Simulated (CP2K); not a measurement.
# TaP (I4_1md) in CP2K: reference runs

Reference runs on TaP: the cell as given and a disturbed copy, then over a range of volumes.

All numbers are computed with CP2K 2026.2; they aren't measurements. Logs are shortened: lines on timing, memory, paths and dates and some standing lists are left out, and cuts for length are marked.

## Step 1: The structure

The structure is tetragonal, space group I4_1md (No. 109). The conventional cell has a = 3.325 Å, b = 3.325 Å, c = 11.401 Å, α = 90.00°, β = 90.00°, γ = 90.00°. Around Ta (site symmetry 2mm) lie 6 P at 2.53 to 2.54 Å. P (site symmetry 2mm) has 6 Ta at 2.53 to 2.54 Å as nearest neighbours.

The cell is a database's computed one.

## Step 2: Single point, PBE

Input file tap_scf.inp:

```
&GLOBAL
  PROJECT tap_scf
  RUN_TYPE ENERGY_FORCE
  PRINT_LEVEL LOW
&END GLOBAL
&FORCE_EVAL
  METHOD QS
  STRESS_TENSOR ANALYTICAL
  &DFT
    BASIS_SET_FILE_NAME BASIS_MOLOPT_UZH
    POTENTIAL_FILE_NAME POTENTIAL_UZH
    &MGRID
      CUTOFF 450
      REL_CUTOFF 60
      NGRIDS 5
    &END MGRID
    &QS
      METHOD GPW
      EPS_DEFAULT 1.0E-10
    &END QS
    &KPOINTS
      SCHEME MONKHORST-PACK 11 11 11
      GAMMA_CENTERED T
      SYMMETRY T
      SYMMETRY_BACKEND SPGLIB
    &END KPOINTS
    &SCF
      SCF_GUESS ATOMIC
      EPS_SCF 1.0E-6
      MAX_SCF 100
      ADDED_MOS 20
      CHOLESKY OFF
      EPS_EIGVAL 1.0E-7
      &DIAGONALIZATION ON
        ALGORITHM STANDARD
      &END DIAGONALIZATION
      &MIXING ON
        METHOD BROYDEN_MIXING
        ALPHA 0.4
        BETA 1.5
        NBUFFER 8
      &END MIXING
      &SMEAR ON
        METHOD FERMI_DIRAC
        ELECTRONIC_TEMPERATURE 580.23
      &END SMEAR
    &END SCF
    &XC
      &XC_FUNCTIONAL
        &GGA_X_PBE
        &END GGA_X_PBE
        &GGA_C_PBE
        &END GGA_C_PBE
      &END XC_FUNCTIONAL
    &END XC
    &PRINT
      &KPOINTS ON
      &END KPOINTS
      &MULLIKEN ON
      &END MULLIKEN
      &MO ON
        ENERGIES T
        OCCUPATION_NUMBERS T
        &EACH
          QS_SCF 0
        &END EACH
        ADD_LAST NUMERIC
      &END MO
      &LOWDIN ON
      &END LOWDIN
      &HIRSHFELD ON
        SHAPE_FUNCTION DENSITY
      &END HIRSHFELD
      &E_DENSITY_CUBE ON
        STRIDE 1
      &END E_DENSITY_CUBE
      &V_HARTREE_CUBE ON
        STRIDE 1
      &END V_HARTREE_CUBE
      &ELF_CUBE ON
        STRIDE 1
      &END ELF_CUBE
    &END PRINT
  &END DFT
  &SUBSYS
    &CELL
      A 6.1665023030 0.0000000000 0.0000000000
      B 4.3736513258 4.3470593202 0.0000000000
      C -5.2700768144 -2.1735296601 2.3511294818
      PERIODIC XYZ
    &END CELL
    &COORD
      Ta  7.9007349446 3.2584879392 0.0000000000
      Ta  4.8174837931 3.2584879392 1.1755647409
      P   1.7540667543 0.7234270487 0.0000000000
      P   4.8373179058 0.7234270487 1.1755647409
    &END COORD
    &KIND Ta
      BASIS_SET TZVP-MOLOPT-PBE-GTH-q13
      POTENTIAL GTH-PBE-q13
    &END KIND
    &KIND P
      BASIS_SET TZVP-MOLOPT-PBE-GTH-q5
      POTENTIAL GTH-PBE-q5
    &END KIND
    &PRINT
      &ATOMIC_COORDINATES ON
      &END ATOMIC_COORDINATES
      &CELL ON
      &END CELL
    &END PRINT
  &END SUBSYS
  &PRINT
    &FORCES ON
    &END FORCES
    &STRESS_TENSOR ON
    &END STRESS_TENSOR
  &END PRINT
&END FORCE_EVAL
```

Potentials or basis: POTENTIAL_UZH Ta GTH-PBE-q13, P GTH-PBE-q5; TZVP-MOLOPT-PBE-GTH basis.

Started as:

```sh
> OMP_NUM_THREADS=1 cp2k.psmp -i tap_scf.inp -o tap_scf.out
```

tap_scf.out:

```text

 CP2K| version string:                                       CP2K version 2026.2
 CP2K| Input file name                                               tap_scf.inp

 GLOBAL| Force Environment number                                              1
 GLOBAL| Basis set file name                                    BASIS_MOLOPT_UZH
 GLOBAL| Potential file name                                       POTENTIAL_UZH
 GLOBAL| MM Potential file name                                     MM_POTENTIAL
 GLOBAL| Coordinate file name                                      __STD_INPUT__
 GLOBAL| Method name                                                        CP2K
 GLOBAL| Project name                                                    tap_scf
 GLOBAL| Run type                                                   ENERGY_FORCE
 GLOBAL| FFT library                                                       FFTW3
[... 6 lines left out ...]
 GLOBAL| Total number of message passing processes                             1
 GLOBAL| Number of threads for this process                                    1
 GLOBAL| CPU model name                                            AMD EPYC 9R14

 CELL| Volume [angstrom^3]:                                            63.024733
 CELL| Vector a [angstrom]:       6.167     0.000     0.000   |a| =     6.166502
 CELL| Vector b [angstrom]:       4.374     4.347     0.000   |b| =     6.166502
 CELL| Vector c [angstrom]:      -5.270    -2.174     2.351   |c| =     6.166502
 CELL| Angle (b,c), alpha [degree]:                                   148.718864
 CELL| Angle (a,c), beta  [degree]:                                   148.718864
 CELL| Angle (a,b), gamma [degree]:                                    44.825289
 CELL| Numerically orthorhombic:                                              NO
 CELL| Periodicity                                                           XYZ

 CELL_REF| Volume [angstrom^3]:                                        63.024733
 CELL_REF| Vector a [angstrom     6.167     0.000     0.000   |a| =     6.166502
 CELL_REF| Vector b [angstrom     4.374     4.347     0.000   |b| =     6.166502
 CELL_REF| Vector c [angstrom    -5.270    -2.174     2.351   |c| =     6.166502
 CELL_REF| Angle (b,c), alpha [degree]:                               148.718864
 CELL_REF| Angle (a,c), beta  [degree]:                               148.718864
 CELL_REF| Angle (a,b), gamma [degree]:                                44.825289
 CELL_REF| Numerically orthorhombic:                                          NO
 CELL_REF| Periodicity                                                       XYZ
[... 10 lines left out ...]

  Total number of            - Atomic kinds:                                   2
                             - Atoms:                                          4
                             - Shell sets:                                     4
                             - Shells:                                        36
                             - Primitive Cartesian functions:                 20
                             - Cartesian basis functions:                    118
                             - Spherical basis functions:                    104

  Maximum angular momentum of- Orbital basis functions:                        3
                             - Local part of the GTH pseudopotential:          2
                             - Non-local part of the GTH pseudopotential:      4

 MODULE QUICKSTEP: ATOMIC COORDINATES IN ANGSTROM

   Atom Kind Element         X             Y             Z       Z(eff)     Mass
      1    1 Ta   73      7.900735      3.258488      0.000000  13.0000 180.9479
      2    1 Ta   73      4.817484      3.258488      1.175565  13.0000 180.9479
      3    2 P    15      1.754067      0.723427      0.000000   5.0000  30.9738
      4    2 P    15      4.837318      0.723427      1.175565   5.0000  30.9738

 SCF PARAMETERS         Density guess:                                    ATOMIC
                        --------------------------------------------------------
                        max_scf:                                             100
[... 7 lines left out ...]
                        --------------------------------------------------------
                        level_shift [a.u.]:                             0.000000
                        added MOs                                        20    0
                        --------------------------------------------------------
                        Mixing method:                            BROYDEN_MIXING
[... 11 lines left out ...]
 *******************************************************************************
 BRILLOUIN| K-point scheme                                        Monkhorst-Pack
 BRILLOUIN| K-Point grid                                            11   11   11
 BRILLOUIN| Gamma-centered k-point mesh                                     ON
 BRILLOUIN| K-point symmetry accuracy                               0.100000E-05
 BRILLOUIN| K-Point point group symmetrization                                ON
 BRILLOUIN| Symmetry backend                                             SPGLIB
 BRILLOUIN| Symmetry reduction method                                    SPGLIB
 BRILLOUIN| Wavefunction type                                            COMPLEX
[... 49 lines left out ...]
 Number of molecular orbitals:                                                38

 Number of orbital functions:                                                104
 Number of independent orbital functions:                                    104

 SCF WAVEFUNCTION OPTIMIZATION

  Step     Update method      Time    Convergence         Total energy    Change
  ------------------------------------------------------------------------------
     1 NoMix/Diag. 0.40E+00   20.0     0.83115785      -130.8635306418 -1.31E+02
     2 Broy./Diag. 0.40E+00   16.8     0.03436400      -130.8231250373  4.04E-02
     3 Broy./Diag. 0.40E+00   17.1     0.05530193      -130.1755693412  6.48E-01
     4 Broy./Diag. 0.40E+00   16.7     0.00735875      -129.7406759833  4.35E-01
     5 Broy./Diag. 0.40E+00   16.8     0.00165532      -129.7123094929  2.84E-02
     6 Broy./Diag. 0.40E+00   17.0     0.00072343      -129.6811044468  3.12E-02
     7 Broy./Diag. 0.40E+00   16.9     0.00017459      -129.6771086290  4.00E-03
     8 Broy./Diag. 0.40E+00   17.0     0.00009934      -129.6747869071  2.32E-03
     9 Broy./Diag. 0.40E+00   16.9     0.00004319      -129.6750470296 -2.60E-04
    10 Broy./Diag. 0.40E+00   16.8     0.00001718      -129.6751881590 -1.41E-04
    11 Broy./Diag. 0.40E+00   16.7     0.00000215      -129.6752862907 -9.81E-05
    12 Broy./Diag. 0.40E+00   16.7     0.00000032      -129.6752875422 -1.25E-06

  *** SCF run converged in    12 steps ***

  Electronic density on regular grids:        -36.0000000000       -0.0000000000
  Core density on regular grids:               35.9999999957       -0.0000000043
  Total charge density on r-space grids:       -0.0000000043
  Total charge density g-space grids:          -0.0000000043

  Overlap energy of the core charge distribution:               0.00000000119783
  Self energy of the core charge distribution:               -206.06499809476855
  Core Hamiltonian energy:                                     44.44441605477636
  Hartree energy:                                              49.19520369892017
  Exchange-correlation energy:                                -17.24976386004613
  Electronic entropic energy:                                  -0.00014534208812
  Fermi energy:                                                 0.44337941630093

  Total energy:                                              -129.67528754219984
  Total energy (extrapolated to T->0):                       -129.67521487115579

 MO| EIGENVALUES AND OCCUPATION NUMBERS FOR K POINT 1
 MO|
 MO|  Index      Eigenvalue [a.u.]        Eigenvalue [eV]             Occupation
 MO|      1              -2.049473             -55.768992               2.000000
 MO|      2              -2.049393             -55.766818               2.000000
 MO|      3              -0.833052             -22.668507               2.000000
 MO|      4              -0.832928             -22.665111               2.000000
 MO|      5              -0.831192             -22.617887               2.000000
 MO|      6              -0.829706             -22.577454               2.000000
[... 602 lines left out ...]
 MO|     37               1.047886              28.514425               0.000000
 MO|     38               1.088903              29.630551               0.000000
 MO| Sum:                                                              36.000000
 MO| E(Fermi):            0.443379 a.u.         12.064967 eV

 [... the levels of further k-points ...]

 The electron density is written in Cube    file format to the file:

 tap_scf-ELECTRON_DENSITY-1_0.cube

 !-----------------------------------------------------------------------------!
                     Mulliken Population Analysis

 #  Atom  Element  Kind  Atomic population                           Net charge
       1     Ta       1         12.908162                              0.091838
       2     Ta       1         12.908162                              0.091838
       3     P        2          5.091838                             -0.091838
       4     P        2          5.091838                             -0.091838
 # Total charge                             36.000000                  0.000000

 !-----------------------------------------------------------------------------!

 !-----------------------------------------------------------------------------!
                           Hirshfeld Charges

  #Atom  Element  Kind  Ref Charge     Population                    Net charge
      1       Ta     1      13.000         12.869                         0.131
      2       Ta     1      13.000         12.869                         0.131
      3       P      2       5.000          5.131                        -0.131
      4       P      2       5.000          5.131                        -0.131

  Total Charge                                                            0.000
 !-----------------------------------------------------------------------------!

 LOWDIN POPULATION ANALYSIS

 #  Atom  Element  Kind  Atomic population                           Net charge
       1     Ta       1         13.921164                             -0.921164
       2     Ta       1         13.791780                             -0.791780
       3     P        2          4.141323                              0.858677
       4     P        2          4.145733                              0.854267
 # Total charge                             36.000000                  0.000000

               ----- ELF is computed on the real space grid -----

 ELF is written in Cube    file format to the file:

 tap_scf-ELF_S1-1_0.cube

 ENERGY| Total FORCE_EVAL ( QS ) energy [hartree]           -129.675290183722439

 FORCES| Atomic forces [hartree/bohr]
 FORCES|   Atom     x               y               z               |f|
 FORCES|      1 -2.08591717E-04 -8.60305125E-05  2.40316881E-09   2.25636330E-04
 FORCES|      2 -2.08589393E-04 -8.60297931E-05  2.27944812E-09   2.25633908E-04
 FORCES|      3  2.10386296E-04  8.67691212E-05  3.48963229E-09   2.27576962E-04
 FORCES|      4  2.10385397E-04  8.67719161E-05 -8.25465758E-09   2.27577198E-04
 FORCES| Sum     3.59058286E-06  1.48073170E-06 -8.24083596E-11
 FORCES| Total atomic force                                       3.88392220E-06

 STRESS| Analytical stress tensor [bar]
 STRESS|                        x                   y                   z
 STRESS|      x        4.80075839834E+03  -1.81157119801E+03  -5.10940732277E-02
 STRESS|      y       -1.81157119801E+03   8.44622827318E+03  -1.24082965003E-02
 STRESS|      z       -5.10940732277E-02  -1.24082965003E-02   9.19346139948E+03
 STRESS| 1/3 Trace                                             7.48014935700E+03
 STRESS| Determinant                                           3.42608231370E+11

 STRESS| Eigenvectors and eigenvalues of the analytical stress tensor [bar]
 STRESS|                        1                   2                   3
 STRESS| Eigenvalues   4.05363869780E+03   9.19334741044E+03   9.19346196276E+03
 STRESS|      x           0.924466197756     -0.380325693761     -0.026732300155
 STRESS|      y           0.381264014961      0.922192871252      0.064792430949
 STRESS|      z           0.000010110384     -0.070090476369      0.997540638280
```

Run time: 4.4 min. Hardware: 1 thread of AMD EPYC 9R14 (Zen 4), shared host; peak memory 0.85 GiB.

Results:

```
Free energy            : -3528.6441 eV
Pressure               : 0.7 GPa
Largest force          : 0.012 eV/Å
Band gap on the k mesh : none (metal or under the smearing width)
Mulliken charges       : Ta +0.09; P -0.09 e
Hirshfeld charges      : Ta +0.13; P -0.13 e
```

Forces on the atoms (eV/Å):
```
Ta  -0.011 -0.004  0.000
Ta  -0.011 -0.004  0.000
P    0.011  0.004  0.000
P    0.011  0.004  0.000
```

Stress tensor (GPa, compression positive):
```
 0.48 -0.18  0.00
-0.18  0.84  0.00
 0.00  0.00  0.92
```

Caveat: Mulliken charges move with the basis; the basis of atomic orbitals isn't converged, which shifts pressures, moduli and gaps.

## Step 3: Single point, PBE (atoms moved at random, drawn with an rms of 0.05 Å)

Changes to tap_scf.inp since step 2:

```diff
@@ -44,3 +44,3 @@
         METHOD FERMI_DIRAC
-        ELECTRONIC_TEMPERATURE 580.23
+        ELECTRONIC_TEMPERATURE [K] 580.226
       &END SMEAR
@@ -73,11 +73,2 @@
       &END HIRSHFELD
-      &E_DENSITY_CUBE ON
-        STRIDE 1
-      &END E_DENSITY_CUBE
-      &V_HARTREE_CUBE ON
-        STRIDE 1
-      &END V_HARTREE_CUBE
-      &ELF_CUBE ON
-        STRIDE 1
-      &END ELF_CUBE
     &END PRINT
@@ -92,6 +83,6 @@
     &COORD
-      Ta  7.9007349446 3.2584879392 0.0000000000
-      Ta  4.8174837931 3.2584879392 1.1755647409
-      P   1.7540667543 0.7234270487 0.0000000000
-      P   4.8373179058 0.7234270487 1.1755647409
+      Ta  7.8905060689 3.3093227987 0.0031340556
+      Ta  4.8357396919 3.2770828332 1.1739941864
+      P   1.7320540583 0.7332141485 -0.0053652775
+      P   4.8172135327 0.7260154182 1.1312741637
     &END COORD
```

Potentials or basis: POTENTIAL_UZH Ta GTH-PBE-q13, P GTH-PBE-q5; TZVP-MOLOPT-PBE-GTH basis.

Started as:

```sh
> OMP_NUM_THREADS=1 cp2k.psmp -i tap_scf.inp -o tap_scf.out
```

Wall time 6.7 min (1 thread of AMD EPYC 9R14 (Zen 4), shared host); peak memory 1.4 GiB.

The run converged. Its results:

```
Free energy            : -3528.6009 eV
Pressure               : 1.1 GPa
Largest force          : 0.821 eV/Å
Band gap on the k mesh : none (metal or under the smearing width)
Mulliken charges       : Ta +0.09; P -0.09 e
Hirshfeld charges      : Ta +0.13; P -0.13 e
```

Forces on the atoms (eV/Å):
```
Ta  -0.069 -0.702 -0.328
Ta  -0.638 -0.096 -0.362
P    0.341  0.397  0.074
P    0.367  0.401  0.616
```

Stress tensor (GPa, compression positive):
```
1.66 0.58 0.46
0.58 0.93 0.02
0.46 0.02 0.73
```

Levels at points of the mesh, in eV from the Fermi level:
```
           k point  band 16  band 17  band 18  band 19  band 20  band 21
(0.00, 0.00, 0.00)    -1.97    -1.62    -1.59     1.12     2.11     2.55
```

Caveat: Mulliken charges move with the basis; the basis of atomic orbitals isn't converged, which shifts pressures, moduli and gaps. The run has no spin-orbit coupling, so splittings on Ta are missing.

## Step 4: Single point, PBE, 15.76 Å³/atom

Input file tap_eos.inp:

```
&GLOBAL
  PROJECT tap_eos
  RUN_TYPE ENERGY_FORCE
  PRINT_LEVEL LOW
&END GLOBAL
&FORCE_EVAL
  METHOD QS
  STRESS_TENSOR ANALYTICAL
  &DFT
    BASIS_SET_FILE_NAME BASIS_MOLOPT_UZH
    POTENTIAL_FILE_NAME POTENTIAL_UZH
    &MGRID
      CUTOFF 450
      REL_CUTOFF 60
      NGRIDS 4
    &END MGRID
    &QS
      METHOD GPW
      EPS_DEFAULT 1.0E-10
    &END QS
    &KPOINTS
      SCHEME MONKHORST-PACK 11 11 11
      GAMMA_CENTERED T
      SYMMETRY T
      SYMMETRY_BACKEND SPGLIB
    &END KPOINTS
    &SCF
      SCF_GUESS ATOMIC
      EPS_SCF 1.0E-6
      MAX_SCF 100
      ADDED_MOS 20
      CHOLESKY OFF
      EPS_EIGVAL 1.0E-7
      &DIAGONALIZATION ON
        ALGORITHM STANDARD
      &END DIAGONALIZATION
      &MIXING ON
        METHOD BROYDEN_MIXING
        ALPHA 0.4
        BETA 1.5
        NBUFFER 8
      &END MIXING
      &SMEAR ON
        METHOD FERMI_DIRAC
        ELECTRONIC_TEMPERATURE [K] 580.226
      &END SMEAR
    &END SCF
    &XC
      &XC_FUNCTIONAL PBE
      &END XC_FUNCTIONAL
    &END XC
    &PRINT
      &KPOINTS ON
      &END KPOINTS
      &MULLIKEN ON
      &END MULLIKEN
      &MO ON
        ENERGIES T
        OCCUPATION_NUMBERS T
        &EACH
          QS_SCF 0
        &END EACH
        ADD_LAST NUMERIC
      &END MO
    &END PRINT
  &END DFT
  &SUBSYS
    &CELL
      ABC 6.1665023030 6.1665023030 6.1665023030
      ALPHA_BETA_GAMMA 148.7188640209 148.7188640209 44.8252888980
      PERIODIC XYZ
    &END CELL
    &COORD
      SCALED
      Ta  0.7495844200 0.7495844200 0.0000000000
      Ta  0.4995844200 0.9995844200 0.5000000000
      P   0.1664175700 0.1664175700 0.0000000000
      P   0.9164175700 0.4164175700 0.5000000000
    &END COORD
    &KIND Ta
      BASIS_SET TZVP-MOLOPT-PBE-GTH-q13
      POTENTIAL GTH-PBE-q13
    &END KIND
    &KIND P
      BASIS_SET TZVP-MOLOPT-PBE-GTH-q5
      POTENTIAL GTH-PBE-q5
    &END KIND
    &PRINT
      &ATOMIC_COORDINATES ON
      &END ATOMIC_COORDINATES
      &CELL ON
      &END CELL
    &END PRINT
  &END SUBSYS
  &PRINT
    &FORCES ON
    &END FORCES
    &STRESS_TENSOR ON
    &END STRESS_TENSOR
  &END PRINT
&END FORCE_EVAL
```

Started as:

```sh
> OMP_NUM_THREADS=1 cp2k.psmp -i tap_eos.inp -o tap_eos.out
```

Wall time 4 min (1 thread of AMD EPYC 9R14 (Zen 4), shared host); peak memory 0.84 GiB.

It converged, with:

| Property | Result |
| --- | --- |
| Free energy | -3528.6443 eV |
| Pressure | 0.7 GPa |
| Largest force | 0.012 eV/Å |
| Band gap on the k mesh | none (metal or under the smearing width) |
| Mulliken charges | Ta +0.09; P -0.09 e |

Caveat: Mulliken charges move with the basis; the basis of atomic orbitals isn't converged, which shifts pressures, moduli and gaps.

(Continued in part 2 of 2.)
